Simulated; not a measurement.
# AlIr (Pm-3m): notebook, part 2 of 3

## (4) Relaxation of cell and atoms, PBE, target pressure 5 GPa, at which the enthalpy is minimised

The input, input.yaml:

```yaml
crystal:
  lattice:
    - [2.99455485, 0.0, 0.0]
    - [0.0, 2.99455485, 0.0]
    - [0.0, 0.0, 2.99455485]
  atoms:
    - { symbol: Ir, position: [0.5, 0.5, 0.5] }
    - { symbol: Al, position: [0.0, 0.0, 0.0] }
hamiltonian:
  xc: pbe
  pseudopotentials: { kind: paw }
kpoints:
  mp_grid: { grid: [9, 9, 9] }
scf:
  occupations: { method: fermi_dirac, width: 0.05 }
output:
  forces: true
  stress: true
  eigenvalues: true
  write_density: true
  write_potential: true
  elf: true
  volumetric_format: npy
relax:
  f_tol: 0.01
  max_steps: 40
  cell: { stress_tol: 0.05, p_target: 5.0 }
```

Potentials or basis: built-in PAW.

Started as:

```bash
$ dft run input.yaml --threads 2 --pin off --max-ram 5632MiB --backend cpu --events-out ev --progress --plain --runs-dir out
```

Output:

```text
Warning: RAYON_NUM_THREADS=2 ignored (pool sized by the plan → 2); use --threads N
Engine: dft, aarch64-unknown-linux-gnu
Pseudopotentials: kind: paw
Pseudopotential: Ir, paw, valence charge 17, recommended cutoff 420 eV (normal), Ir.paw
Pseudopotential: Al, paw, valence charge 3, recommended cutoff 420 eV (normal), Al.paw
Functional definition: PBE
  parameter kappa = 0.804
  parameter beta = 0.06672455060314922
  exchange = pbe_x(kappa = kappa, mu = beta*pi^2/3)
  correlation = pbe_c(beta = beta)
Crystal: 2 atoms, lattice volume = 26.853 Å³
Basis set: ecut = 420 eV, 515 PW (Γ), exchange–correlation on 48×48×48 points (8 copies of the dense FFT grid, shifted against one another)
Bands: 14, of which v1, the nominal top of the filled ones, is band 10 counted from 1 (9 counted from 0)
Symmetry: 48 space group operations
Space group: Pm-3m (ITA 221), of the structure as read, at distance tolerance 3.0e-5 Å
k-points: 35 of 729
Non-local potential: Ir, projectors of the file, l = 0: 3, l = 1: 2, l = 2: 2, l = 3: 1
Non-local potential: Al, projectors of the file, l = 0: 2, l = 1: 2, l = 2: 1
PAW form: soft (Blöchl's): semilocal exchange-correlation on the pseudo side does not see the compensation charge
PAW one-centre angular grid: Ir, 590 points (default); XC on 64 Gauss nodes
PAW one-centre angular grid: Al, 110 points (default); XC on 64 Gauss nodes
Initial density: superposition of atomic densities (neutral atoms: chi_scale 0, normalization atom), corrected by the library's trained network
Initial wavefunctions: pseudopotential atomic-orbital guess
Functional: x = pbe(κ = 0.804, μ = 0.2195149727645171), c = pbe(β = 0.06672455060314922)
SCF iter   1: F=—  HF=-12474.660669 eV  |F-HF|=—  |Δ(HF+E_count)|=         —  Δρ=3.08e-3  dr2=8.36e-4  ethr=1.77e-3  ⟨swp⟩=4.4  Hψ=2323  notcnv=0
preconditioner: auto → none  [insulator: Δε(μ)=0.139 eV  Ē_g=9.666 eV  σ=0.050 eV  W_gap=0.57  n_scr=6 (ndim 8)  ℏωp=24.8 eV  f_vac=0.000  D(μ)=0.46/eV (n_scr^D=0)  ε∞_Penn≈7.6]
SCF iter   2: F=—  HF=-12474.661165 eV  |F-HF|=—  |Δ(HF+E_count)|=   4.97e-4  Δρ=1.53e-3  dr2=1.72e-4  ethr=4.18e-6  ⟨swp⟩=2.1  Hψ=970  notcnv=0
SCF iter   3: F=—  HF=-12474.661246 eV  |F-HF|=—  |Δ(HF+E_count)|=   8.10e-5  Δρ=1.07e-4  dr2=1.58e-6  ethr=8.59e-7  ⟨swp⟩=2.1  Hψ=648  notcnv=0
SCF iter   4: F=—  HF=-12474.661231 eV  |F-HF|=—  |Δ(HF+E_count)|=   1.49e-5  Δρ=2.72e-5  dr2=4.73e-8  ethr=7.88e-9  ⟨swp⟩=2.5  Hψ=777  notcnv=0
iter 5 did not close the SCF: its close was put off for the readings that it lacked (scf_convergence_deferred on its scf_iter line)
SCF iter   5: F=-12474.661231 eV  HF=-12474.661231 eV  |F-HF|=5.06e-10  |Δ(HF+E_count)|=   3.78e-8  Δρ=3.84e-6  dr2=1.73e-9  ethr=2.37e-10  ⟨swp⟩=2.3  Hψ=724  notcnv=0
SCF iter   6: F=-12474.661231 eV  HF=-12474.661231 eV  |F-HF|=7.28e-12  |Δ(HF+E_count)|=   1.16e-9  Δρ=4.79e-7  dr2=2.33e-11  ethr=8.64e-12  ⟨swp⟩=4.3  Hψ=2352  notcnv=0
SCF 1 converged in 6 iterations: F = -12474.661231 eV  dr2 = 2.33e-11
relax step   1: F+E_penalty+E_count = -12474.66123141 eV  Δ(F+E_penalty+E_count) = +0.000e0 eV  max|allowed force component| = 1.641e-28 eV/Å  Δτ_max = 0.0000 Å  P = +4.894 GPa  Ω = 26.853 Å³  (6 SCF iters, dr2 threshold 1.00e-7 eV, accepted)
Crystal: 2 atoms, lattice volume = 26.836 Å³
Initial density: handed on by an earlier stage of this run
Initial wavefunctions: those handed on with the density
iter 1 solved again at ethr=4.10e-9 eV; its pass at ethr=3.10e-3 eV (dr2=8.21e-7 eV) is discarded
SCF iter   1: F=—  HF=-12474.660722 eV  |F-HF|=—  |Δ(HF+E_count)|=         —  Δρ=5.56e-5  dr2=8.48e-7  ethr=4.10e-9  ⟨swp⟩=2.0  Hψ=2929  notcnv=0
preconditioner: auto → none  [insulator: Δε(μ)=0.140 eV  Ē_g=9.669 eV  σ=0.050 eV  W_gap=0.58  n_scr=6 (ndim 8)  ℏωp=24.8 eV  f_vac=0.000  D(μ)=0.46/eV (n_scr^D=0)  ε∞_Penn≈7.6]
SCF iter   2: F=—  HF=-12474.660708 eV  |F-HF|=—  |Δ(HF+E_count)|=   1.43e-5  Δρ=1.87e-5  dr2=6.64e-8  ethr=4.10e-9  ⟨swp⟩=2.3  Hψ=698  notcnv=0
iter 3 did not close the SCF: its close was put off for the readings that it lacked (scf_convergence_deferred on its scf_iter line)
[... 29 lines left out ...]
SCF iter   2: F=—  HF=-12474.660882 eV  |F-HF|=—  |Δ(HF+E_count)|=   1.41e-5  Δρ=7.64e-7  dr2=1.79e-10  ethr=2.44e-12  ⟨swp⟩=2.5  Hψ=888  notcnv=0
SCF iter   3: F=—  HF=-12474.660882 eV  |F-HF|=—  |Δ(HF+E_count)|=  1.27e-11  Δρ=4.97e-7  dr2=6.40e-11  ethr=1.00e-12  ⟨swp⟩=1.0  Hψ=490  notcnv=0
iter 4 did not close the SCF: its close was put off for the readings that it lacked (scf_convergence_deferred on its scf_iter line)
SCF iter   4: F=-12474.660882 eV  HF=-12474.660882 eV  |F-HF|=7.28e-12  |Δ(HF+E_count)|=  1.82e-12  Δρ=4.32e-8  dr2=9.51e-14  ethr=1.00e-12  ⟨swp⟩=1.0  Hψ=493  notcnv=0
iter 5 did not close the SCF: its close was put off for the readings that it lacked (scf_convergence_deferred on its scf_iter line)
SCF iter   5: F=-12474.660882 eV  HF=-12474.660882 eV  |F-HF|=3.64e-12  |Δ(HF+E_count)|=    0.00e0  Δρ=2.98e-8  dr2=3.18e-13  ethr=1.00e-12  ⟨swp⟩=1.0  Hψ=490  notcnv=0  recentre
iter 6 did not close the SCF: its close was put off for the readings that it lacked (scf_convergence_deferred on its scf_iter line)
SCF iter   6: F=-12474.660882 eV  HF=-12474.660882 eV  |F-HF|=3.64e-12  |Δ(HF+E_count)|=    0.00e0  Δρ=1.16e-8  dr2=4.98e-14  ethr=1.00e-12  ⟨swp⟩=1.0  Hψ=490  notcnv=0
iter 7 did not close the SCF: its close was put off for the readings that it lacked (scf_convergence_deferred on its scf_iter line)
SCF iter   7: F=-12474.660882 eV  HF=-12474.660882 eV  |F-HF|=3.64e-12  |Δ(HF+E_count)|=  1.82e-12  Δρ=4.65e-9  dr2=7.61e-15  ethr=1.00e-12  ⟨swp⟩=1.0  Hψ=490  notcnv=0
SCF iter   8: F=-12474.660882 eV  HF=-12474.660882 eV  |F-HF|=3.64e-12  |Δ(HF+E_count)|=  1.82e-12  Δρ=9.44e-10  dr2=2.94e-16  ethr=1.00e-12  ⟨swp⟩=2.1  Hψ=1348  notcnv=0
SCF 4 converged in 8 iterations: F = -12474.660882 eV  dr2 = 2.94e-16
relax step   4: F+E_penalty+E_count = -12474.66088239 eV  Δ(F+E_penalty+E_count) = +3.382e-6 eV  max|allowed force component| = 2.117e-29 eV/Å  Δτ_max = 0.0000 Å  P = +5.000 GPa  Ω = 26.842 Å³  stress off target by 6.92e-5 GPa  SCF on the basis re-selected at this cell (its energy is not comparable with the rows above)  (8 SCF iters)
basis re-selected at this cell: Δ(F+E_penalty+E_count) = +3.382e-6 eV, ΔP = -0.000 GPa vs the last step (what re-selecting the basis moved, of the pressure what is left beyond the Pulay correction that the steps carried, after the strain that the cell walked since its last selection, with what the two solves' SCF thresholds leave and, on support functions, any second-order correction that the steps lacked; it is no measure of the basis error at this ecutwfc). This SCF's stress stands 6.92e-5 GPa from its target on what of the cell is left free (relax.cell.stress_tol is 5.00e-2 GPa) and its largest allowed force component is 2.12e-29 eV/Å (relax.f_tol is 1.00e-2 eV/Å): within both
SCF converged after 8 iterations
Free energy (F): -12474.660882 eV
Harris-Foulkes:  -12474.660882 eV  (|F-HF|=3.64e-12)
Internal energy: -12474.657036 eV  (E = F + TS)
E sigma→0 (E₀):  -12474.658959 eV
Entropy (-TS):   -0.003847 eV (-1.923 meV/atom)
Fermi energy:    18.937567 eV
--- Per-component energies (eV) ---
  E_band       = -160.491723
  E_kinetic    = 652.403160
  E_local      = -1629.420831  (includes V_loc(G=0)·N_el)
  E_nonlocal   = 82.336725
  E_hartree    = 651.494041
  E_xc         = -310.366533
  E_vxc        = -332.576534  (∫ρ·V_xc dr)
  E_paw        = -9691.248083  (= ΣΔE_a)
  E_vpaw       = -236.222386  (= ΣTr[D̂ρ^β])
  E_aug_tail   = 0.000060  (compensation charges beyond the density's cutoff)
  E_ewald      = -2229.855575
  E_smearing   = -0.003847  (= −TS)
  E_closure    = -0.000000  (closes the sum)
  Σ components = -12474.660882   (vs F -12474.660882, Δ=0.00e0)
--- Forces (eV/Å), atoms counted from 1 ---
  atom   1  Ir     0.00000000    -0.00000000     0.00000000
  atom   2  Al    -0.00000000    -0.00000000    -0.00000000
  max |Σ_I F_I| component: 4.18e-29 eV/Å
--- Stress (GPa, compression-positive) ---
        4.999931      -0.000000      -0.000000
       -0.000000       4.999931      -0.000000
       -0.000000      -0.000000       4.999931
  P = ⅓ Tr σ = 4.9999 GPa (49.999 kbar)
--- Band table (eV; the first three rows and the last of 35) ---
  k-point 0: bands = ["-73.7198", "-30.5856", "-30.5856", "-30.5856", "6.7122", "13.1403", "13.1403", "17.1798", "17.1798", "17.1798", "23.2212", "23.2212", "23.2212", "28.8194"]
  k-point 1: bands = ["-73.7191", "-30.6042", "-30.5841", "-30.5841", "6.9612", "13.2216", "13.2344", "16.8708", "16.8708", "17.2117", "22.1293", "23.7127", "23.7127", "28.1869"]
  k-point 2: bands = ["-73.7175", "-30.6512", "-30.5803", "-30.5803", "7.6779", "13.3455", "13.4383", "16.2237", "16.2237", "17.2937", "20.4020", "24.9014", "24.9014", "26.8688"]
  k-point 34: bands = ["-73.7038", "-30.7068", "-30.7065", "-30.7065", "12.1163", "12.3268", "12.3268", "18.2977", "18.2977", "19.7272", "20.3574", "21.4794", "21.4794", "26.0019"]
--- Relaxed structure (3 steps of the walk, 3 accepted, 1 SCFs on fresh bases) ---
  F+E_penalty+E_count = -12474.66088239 eV   max|allowed force component| = 2.117e-29 eV/Å   (the final SCF, on the basis selected at the relaxed cell)
  cell:  # Å, volume = 26.8419 Å³
    - [2.9941324215277905, 1.0030885127016851e-35, -6.018531076210112e-35]
    - [1.0030885127016851e-35, 2.9941324215277905, 0.0]
    - [-6.219148778750448e-35, 0.0, 2.9941324215277905]
  atoms:
    - { symbol: Ir, position: [0.49999999999999994, 0.49999999999999994, 0.49999999999999994] }
    - { symbol: Al, position: [-1.5073687186501796e-36, -9.42105449177688e-38, -1.2561405988710875e-37] }
```

rho_z.tsv:

```text
# z_ang	rho[e/angstrom^3]
# format = dft-planar-average/11
# lattice	2.994132422	0.000000000	-0.000000000
# lattice	0.000000000	2.994132422	0.000000000
# lattice	-0.000000000	0.000000000	2.994132422
# sites	2
# site	77	1.497066211	1.497066211	1.497066211
# site	13	-0.000000000	-0.000000000	-0.000000000
0.000000	2.181039e-1
0.124756	2.234470e-1
0.249511	2.398292e-1
0.374267	2.697841e-1
0.499022	3.184524e-1
0.623778	3.967035e-1
[... 16 lines left out ...]
2.744621	2.398292e-1
2.869377	2.234470e-1
```

v_z.tsv:

```text
# z_ang	v_es[eV]	v_tot[eV]
# format = dft-planar-average/11
# xc	pbe
# density_cutoff_ev	1680
# datasets	Ir=:simpson_from_first_knot:soft	Al=:simpson_from_first_knot:soft
# lattice	2.994132422	0.000000000	-0.000000000
# lattice	0.000000000	2.994132422	0.000000000
# lattice	-0.000000000	0.000000000	2.994132422
# sites	2
# site	77	1.497066211	1.497066211	1.497066211
# site	13	-0.000000000	-0.000000000	-0.000000000
0.000000	1.296811e1	1.642727e0
0.124756	1.289668e1	1.585975e0
0.249511	1.267971e1	1.416156e0
0.374267	1.234292e1	1.136486e0
0.499022	1.187117e1	6.316440e-1
0.623778	1.110982e1	-4.358757e-1
[... 16 lines left out ...]
2.744621	1.267971e1	1.416156e0
2.869377	1.289668e1	1.585975e0
```

Wall time 2 s (2 threads of Arm Neoverse V2, shared host); peak memory 0.29 GiB.

What came out:

```yaml
Free_energy: -12474.6609 eV
Relaxed_volume: 13.42 Å³/atom
Relaxed_cell: a = 2.994 Å, b = 2.994 Å, c = 2.994 Å, α = 90.00°, β = 90.00°, γ = 90.00°
Space_group_after_relaxing_to_0.05_Å: Pm-3m (No. 221)
Energy_change_on_relaxing_the_enthalpy_is_what_falls: +0.2 meV/atom
Ionic_steps: 4
Pressure_after_relaxing: 5.0 GPa
Band_gap_on_the_k_mesh: none (metal or under the smearing width)
```

Step by step:
```
step  energy change (eV)  largest force (eV/Å)  volume (Å³)
   1              0.0000                0.0000        26.85
   2              0.0005                0.0000        26.84
   3              0.0003                0.0000        26.84
   4              0.0003                0.0000        26.84
```

Final structure:
```
CELL_PARAMETERS angstrom
2.99413 0.00000 0.00000
0.00000 2.99413 0.00000
0.00000 0.00000 2.99413
ATOMIC_POSITIONS crystal
Ir 0.50000 0.50000 0.50000
Al 0.00000 0.00000 0.00000
```

Levels at points of the mesh, in eV from the Fermi level:
```csv
k point,band 7,band 8,band 9,band 10,band 11,band 12,band 13,band 14
"(0.00, 0.00, 0.00)",-5.80,-1.76,-1.76,-1.76,4.28,4.28,4.28,9.88
```

Caveat: the plane-wave basis is chosen anew once the cell has moved, so the energies of steps on either side of that aren't comparable. Spin-orbit coupling is left out, which matters for the levels of Ir.

(Continued in part 3 of 3.)
